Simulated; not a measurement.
Crystal: MnAu2.

```
CELL_PARAMETERS angstrom
-1.68150 1.68150 4.29600
1.68150 -1.68150 4.29600
1.68150 1.68150 -4.29600
ATOMIC_POSITIONS crystal
Au 0.65000 0.65000 0.00000
Au 0.35000 0.35000 0.00000
Mn 0.00000 0.00000 0.00000
```

Base run:

| Property | Result |
| --- | --- |
| Program | unnamed code |
| Functional | PBEsol |
| Potentials or basis | built-in PAW |
| Cutoff | 420 eV (not typed: the program's choice for these potentials) |
| k mesh | 9 × 9 × 9 |
| Occupations | fermi-dirac, width 0.05 eV |
| Spin | collinear spin, ferromagnetic start |
| Starting moments | [0.0, 0.0, 3.0] μB |
| Fixed moment | 3 μB |

Its results: pressure -2.9 GPa; site moments Au -0.01; Mn +3.17 μB; largest force 2.078 eV/Å.

Q: The run is repeated on the same cell with these changes: fixed moment from 3 μB to 2 μB; moments at the start from [0.0, 0.0, 3.0] to [0.0, 0.0, 2.0]. What comes out?

A: Pressure -6.2 GPa; site moments Au -0.04; Mn +2.22 μB; largest force 1.810 eV/Å.

Caveats: the total moment is fixed, so each spin has its own Fermi level; the PAW data sets come from PBE, with cores solved anew for the run's functional, which leaves a small shift of forces and pressure; forces of over 1 eV/Å show positions far from the minimum, so gaps and moduli don't describe the material at rest; the thresholds are loose for stress.

Of two timed runs behind this (PBEsol single point; inputs of 3 atoms), the shorter took 9.7 s of wall time and the longer 12 s, on 2 threads of Arm Neoverse V1. Launch command: `dft run input.yaml --threads 2 --pin off --max-ram 5632MiB --backend cpu --events-out ev --progress --plain --runs-dir out`. The hosts were shared, and the program was a development build.
